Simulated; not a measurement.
## TiSO₅: Coordination and Ti-49 quadrupole coupling

Cell: a computed structure from the Materials Project (it need not be an observed phase), atoms as given.

Space group C2/c (No. 15); a = 5.1307, b = 13.7582, c = 9.4626 Å, β = 90.31°.

```csv
site,Wyckoff,site symmetry,x,y,z
Ti1,4e,2,0.5000,0.9125,0.7500
Ti3,4d,-1,0.2500,0.7500,0.0000
S,8f,1,0.2486,0.1080,0.9319
O9,8f,1,0.5105,0.6516,0.5858
O13,8f,1,0.7264,0.9309,0.9232
O17,8f,1,0.2763,0.0316,0.8287
O21,8f,1,0.7028,0.8295,0.6570
O25,8f,1,0.4464,0.1850,0.9084
```

One atom of each set is listed; the run and its k-mesh use a cell of 28 atoms with edges of 7.34, 7.34, 9.46 Å.

Method: Kohn–Sham DFT, r2SCAN, plane waves and PAW, scalar-relativistic, 500 eV cutoff, Γ-centred 4×4×3 k-points, Fermi–Dirac smearing 0.02 eV.

Q(Ti-49) = 247.0 mb.

(1) Order the Ti environments from the weakest to the strongest quadrupole coupling.
A. Ti1: 6 O at 1.78–2.14 Å
B. Ti3: 6 O at 1.86–2.00 Å

## Answers

(1) A (31.0 MHz, η = 0.69), B (66.5 MHz, η = 0.11).

Like point charges on the first shell alone (each adding as 1/d³) would give the same order.

The largest force is 0.4 eV/Å, so the atoms aren't at the calculated equilibrium and relaxing them would move these values.

Cost: the run behind this (28 atoms in its input) took 78 s of wall time on one thread of Intel Xeon 6975P-C (Granite Rapids). The command was `dft run input.yaml --threads 1 --pin off --max-ram 2560MiB --backend cpu --events-out ev --progress --plain --runs-dir out`. The host was shared, and the program was a development build.
